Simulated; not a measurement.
# PtSe2 (P-3m1): relaxation of cell and ions in Python

Aim: a relaxation of cell and ions, for PtSe2 (P-3m1), run from a script.

The COD entry's cell or inner coordinates are ideal or old and differ from later refinements, so a difference from it is no clean test against experiment.

Program: the Python package of the program. Level of theory: DFT PBE+D3(BJ) with three-body term, plane waves, PAW. These are calculated values, not measurements.

## (1) Starting point

Symmetry: P-3m1, No. 164, trigonal system. Conventional cell: a = 3.724 Å, b = 3.724 Å, c = 5.062 Å, α = 90.00°, β = 90.00°, γ = 120.00°. Pt (site symmetry -3m) has 6 Se at 2.49 Å as nearest neighbours. Se (site symmetry 3m) has 3 Pt at 2.49 Å as nearest neighbours.

The script holds or builds the structure itself.

## (2) Script

Input file ptse2_vcrelax.py:

```python
'''Relax cell and ions of PtSe2.'''

from pathlib import Path
import logging
import sys
import warnings

import dft as az
from ase import Atoms
from ase.neighborlist import neighbor_list
import matplotlib.pyplot as plt
import numpy as np

logging.basicConfig(stream=sys.stdout, format='%(levelname)s %(message)s')
logger = logging.getLogger('run')
logger.setLevel(logging.INFO)

def edges_and_angles(cell):
    cell = np.asarray(cell)
    a, b, c = np.linalg.norm(cell, axis=1)
    cosines = cell[1] @ cell[2] / (b * c), cell[0] @ cell[2] / (a * c), cell[0] @ cell[1] / (a * b)
    return (a, b, c, *np.degrees(np.arccos(cosines)))

warnings.simplefilter('ignore', az.DeckWarning)

atoms = Atoms(
    ['Pt', 'Se', 'Se'],
    scaled_positions=[
        (0.0, 0.0, 0.0),
        (1 / 3, 2 / 3, 0.25),
        (2 / 3, 1 / 3, 0.75),
    ],
    cell=[
        (3.724, 0.0, 0.0),
        (-1.862, 3.225079, 0.0),
        (0.0, 0.0, 5.062),
    ],
    pbc=True,
)
ptse2 = az.Crystal.from_ase(atoms)

# every cell quantity that the symmetry leaves free
base = (
    ptse2.calculation()
    .kpoints(length=22)
    .scf(tolerance=1e-09, algorithm='direct_min')
    .basis(380)
    .occupations(az.OccupationsMethod.METHFESSEL_PAXTON, width=0.02)
    .mixing('broyden', preconditioner='kerker_dos')
    .functional('pbe', dispersion='d3bjatm')
    .relax(force_tolerance=0.01, max_steps=40, density_extrapolation='second_order', cell=True)
    .band_table()
    .density()
    .potential()
    .electron_localization_function()
    .output_files(volumetric_format='npy')
)
steps = []


def collect(event):
    if event['event'] == 'relax_step':
        steps.append(event['data'])


out = base.session().plan().execute(on_event=collect)
rep = out.report
for s in steps:
    flag = '' if s['accepted'] else '  (rejected)'
    logger.info('step %2d  E = %.5f eV  largest force component = %.4f eV/A%s' % (s['step'], s['lagrangian_ev'], s['allowed_force_max_ev_ang'], flag))

first, last = steps[0], steps[-1]
symbols = [site.symbol for site in out.lattice.sites]
logger.info(f'energy gained {first["lagrangian_ev"] - last["lagrangian_ev"]:.4f} eV in {len(steps) - 1} steps')
for label, vectors in (('before', first['cell_ang']), ('after', out.lattice.cell_ang)):
    print(label, 'a b c (A) {:.4f} {:.4f} {:.4f}  angles {:.2f} {:.2f} {:.2f}'.format(*edges_and_angles(vectors)), f' V = {abs(np.linalg.det(vectors)):.3f} A^3')
print('final stress xx yy zz (GPa, compression positive):', np.round(np.diag(rep['stress_gpa']), 3) + 0.0)

final = Atoms(symbols, positions=last['positions_ang'], cell=out.lattice.cell_ang, pbc=True)
i, j, d = neighbor_list('ijd', final, 4.5)
logger.info('neighbours within 1.2 times the shortest distance of each atom (A)')
for atom in range(len(final)):
    near = [m for m in np.argsort(d) if i[m] == atom]
    shell = [m for m in near if d[m] < 1.2 * d[near[0]]]
    print(f'{symbols[atom]}{atom} ({len(shell)}):', ', '.join(f'{symbols[j[m]]} {d[m]:.3f}' for m in shell))

logger.info('relaxed fractional positions')
for site in out.lattice.sites:
    print(f'  {site.symbol:2s}', ' '.join(f'{v % 1:8.5f}' for v in np.round(site.position_frac, 5)))

fig, (top, bottom) = plt.subplots(2, 1, sharex=True, figsize=(4.5, 4))
top.plot([s['lagrangian_ev'] - last['lagrangian_ev'] for s in steps], 'o-')
top.set_ylabel('E - E(final) (eV)')
bottom.semilogy([max(s['allowed_force_max_ev_ang'], 1e-6) for s in steps], 's-')
bottom.set(xlabel='step', ylabel='largest force (eV/A)')
fig.tight_layout()
fig.savefig('relax.png', dpi=100)

change = np.array(last['positions_ang']) @ np.linalg.inv(last['cell_ang']) - np.array(first['positions_ang']) @ np.linalg.inv(first['cell_ang'])
moved = np.linalg.norm(change @ np.array(last['cell_ang']), axis=1)
print('displacement within the cell, strain taken out (A):', ' '.join(f'{s}:{d:.3f}' for s, d in zip(symbols, moved)))

for key in ('converged', 'n_iterations', 'n_electrons', 'n_kpoints', 'n_pw', 'n_symmetry_ops', 'free_energy_ev', 'fermi_energy_ev'):
    logger.info(f'{key:18s} {rep[key]}')

fermi = rep['fermi_energy_ev']
logger.info('levels less the Fermi level (eV) at the first k-points (first spin channel where there are two)')
for k, levels in list(zip(rep['kpoints_frac'], rep['eigenvalues_ev']))[:3]:
    logger.info('k = ({:.3f}, {:.3f}, {:.3f})'.format(*k))
    print('   ', ' '.join(f'{e - fermi:.3f}' for e in levels))

folder = Path(out.write_results('fields'))
logger.info('densities in e/A^3, potentials in eV, ELF without unit')
for name in sorted(p.name for p in folder.glob('*.npy')):
    field = np.load(folder / name)
    logger.info(f'{name:16s} {str(field.shape):16s} min {field.min():10.4f}  mean {field.mean():10.4f}  max {field.max():10.4f}')
```

## (3) Launch

Run with:

```sh
$ python ptse2_vcrelax.py
```

**Question.** What results will this script give? Wanted: free energy; moves of the relaxation; energy gained; last largest force component; relaxed conventional cell; space group at the end; highest ELF outside the cores.

As calculated:

| quantity | value |
| --- | --- |
| free energy | -23463.6173 eV (-7821.2058 eV/atom) |
| moves of the relaxation | 5 |
| energy gained (ahead of the last change of basis) | 16.8 meV/atom |
| last largest force component | 0.0005 eV/Å |
| relaxed conventional cell | a = 3.776 Å, b = 3.776 Å, c = 4.836 Å, α = 90.00°, β = 90.00°, γ = 120.00° |
| space group at the end | P-3m1 |
| highest ELF outside the cores | 0.87, beside Se, off the lines to its neighbours |

Against the measured lattice constant a of PtSe2, 3.727 Å (quoted in “Precise Layer-Dependent Electronic Structure of MBE-Grown PtSe2”, 2021, arxiv:2105.03334), the calculated 3.776 Å is off by +1.3 %. Measured lattice constant c of PtSe2: 5.0813 Å (a printed reference work, data compilation). This calculation gives 4.836 Å (-4.8 %). That is the cell relaxed with PBE+D3(BJ) with three-body term, without thermal expansion or zero-point motion. The volume shrank by 1.8 % over 5 moves, and the space group stayed P-3m1. Notes:
- The cutoff lies under the one recommended for these potentials.
- No spin polarisation was allowed.
- Under the recommended cutoff a pressure can be off by several GPa, even in sign.
- For a metal this k-point mesh is coarse: on a finer one energies can move by several to tens of meV an atom and pressures by half a GPa or more, differences at one mesh by less.
- The zero of the levels is a convention of the potentials, so an absolute Fermi energy is no work function.
- Energies along a relaxation are free energies. Rows at an unchanged volume are solved on a plane-wave basis chosen afresh for that cell, so the energy jumps there and such rows are no steps of the walk.
- The program warned that this SCF threshold is loose for forces or stresses.
- Of the deposited cell: the entry's cell lengths or inner coordinates differ somewhat from later room-temperature determinations.
- Densities and potentials on the grid are those of the valence electrons, and inside the cores they hang on the potentials used.
- The script silences the warnings on its input, which a real study should read. Spin-orbit coupling is left out, though heavy elements are present.

**Sources of the measured values.**

Angle-resolved photoemission on a single crystal, cleaved in situ and held at 20 K, shows a type-II Dirac point on the Γ–A line. It lies 1.48 eV below the Fermi level at kz = 0.37 c*, where c* = 2π/c, and the cone is strongly tilted along the out-of-plane direction [1].

X-ray photoelectron spectroscopy places the main Pt 4f component, assigned to PtSe₂, at about 72.3 eV in films made by selenising platinum layers 0.5 nm [4] and 5 nm [2] thick. Both spectra also contain smaller contributions from oxides and unreacted metal [2, 4]. A film grown by metal-organic chemical vapour deposition gives 73.3 eV, with C 1s as the charge reference [5]. The two positions differ by 1.0 eV, so the absolute binding energy is less certain than either figure suggests.

Raman spectroscopy at room temperature gives the in-plane Eg mode at about 175 cm⁻¹ and the out-of-plane A1g mode at 205 cm⁻¹ in a bulk crystal [1]. Selenised films give about 176 and 210 cm⁻¹, the Eg mode rising slightly as the film becomes thinner [2]. Rounded positions near 200 and 300 cm⁻¹, given for Eg and A1g in bulk and atomically thin samples [3], conflict with these measurements and should not be used for comparison. Anharmonicity and thermal expansion should put the room-temperature frequencies slightly below those of a static harmonic calculation.

A weaker feature near 230 cm⁻¹ in selenised films is attributed to a longitudinal optical mode by analogy with related layered compounds [2]. In the film from 0.5 nm of platinum it resolves into peaks near 230 and 237 cm⁻¹, assigned jointly to the A2u and Eu longitudinal modes [4].

Low-frequency Raman and coherent phonon spectroscopy follow the layer-breathing modes of films grown by molecular beam epitaxy on ZnO(0001). Through a linear chain model, these yield C33 = 31.8 ± 0.95 GPa and, extrapolated to the bulk, a cross-plane longitudinal sound velocity of 1873 ± 42 m/s [6].

Sources

[1] "Experimental evidence of type-II Dirac fermions in PtSe2" (2017, arXiv:1703.04242)
[2] "High-performance hybrid electronic devices from layered PtSe2 films grown at low temperature" (2016, arXiv:1606.08673)
[3] "Atomically thin noble metal dichalcogenide: a broadband mid-infrared semiconductor" (2018, doi:10.1038/s41467-018-03935-0)
[4] "Raman Characterization of Platinum Diselenide Thin Films" (2015, arXiv:1512.09317)
[5] "Metal-Organic Chemical Vapor Deposition of PtSe2" (2023, arXiv:2301.13709)
[6] "Phonon dynamics and thermal conductivity of PtSe2 thin films: Impact of crystallinity and film thickness on heat dissipation" (2021, arXiv:2111.13395)

From “Precise Layer-Dependent Electronic Structure of MBE-Grown PtSe2”, 2021, arxiv:2105.03334, for a bulk crystal of PtSe2: lattice constant a 3.727 Å.

A printed reference work, data compilation reports, for a bulk crystal of PtSe2: lattice constant c 5.0813 Å.

Of two timed runs behind this (inputs of 3 atoms), the shorter took 42 s of wall time and the longer 44 s, on one thread of Arm Neoverse V1. The hosts were shared, and the program was a development build.
